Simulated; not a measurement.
SiTe2:

```
Te Si
1.0
     3.80047    0.00000    0.00000
    -1.90024    3.29130    0.00000
     0.00000    0.00000    7.07909
Te Si
2 1
Direct
  0.66667 0.33333 0.22659
  0.33333 0.66667 0.77341
  0.00000 0.00000 0.00000
```

The cell comes from a database or a generator and needn't be the stable form of this composition.

```yaml
Program: an electronic-structure code
Task: relaxation of cell and atoms
Functional: PBEsol
Dispersion: D3(BJ)
Potentials_or_basis: built-in PAW
Cutoff: "420 eV (not typed: the program's choice for these potentials)"
k_mesh: 8 × 8 × 4
Occupations: fermi-dirac, width 0.05 eV
Spin: no spin polarisation
```

At the start: volume 29.52 Å³/atom.

Q: How do energy, volume and symmetry change on relaxing?

A: It ends after 14 steps and the volume is 24.24 Å³/atom (-17.9 %); space group P-3m1 (No. 164, to 0.05 Å).

Step by step:
```tsv
step	energy change (eV)	largest force (eV/Å)	volume (Å³)
1	0.0000	0.0923	88.55
2	-0.0982	0.2563	77.91
3	-0.1735	0.0510	76.16
4	-0.1965	0.0638	73.05
5	-0.1980	0.0230	74.05
6	-0.1983	0.0009	73.78
7	-0.1984	0.0063	73.64
8	-0.1987	0.0105	73.49
9	-0.1999	0.0204	73.16
10	-0.2031	0.0145	72.35
11	-0.2034	0.0186	72.59
12	-0.2035	0.0000	72.91
13	-0.2036	0.0020	72.73
14	-0.2019	0.0020	72.73
```

Final structure:
```yaml
crystal:
  lattice:
    - [3.72586, 0.00000, 0.00000]
    - [-1.86293, 3.22669, 0.00000]
    - [0.00000, 0.00000, 6.05002]
  atoms:
    - { symbol: Te, position: [0.66667, 0.33333, 0.26858] }
    - { symbol: Te, position: [0.33333, 0.66667, 0.73142] }
    - { symbol: Si, position: [0.00000, 0.00000, 0.00000] }
```

Caveat: the volume moved by over 15 %; the plane-wave basis is chosen anew once the cell has moved, so the energies of steps on either side of that aren't comparable; the PAW data sets come from PBE, with cores solved anew for the run's functional, which leaves a small shift of forces and pressure.

Run time: the PBEsol+D3(BJ) cell relaxation behind this (3 atoms in its input) took 55 s on 2 threads of Intel Xeon at 2.5 GHz (Skylake/Cascade Lake), with a peak memory of 0.44 GiB. Command: `dft run input.yaml --threads 2 --pin off --max-ram 5632MiB --backend cpu --events-out ev --progress --plain --runs-dir out`. The host was shared, and the program was a development build.
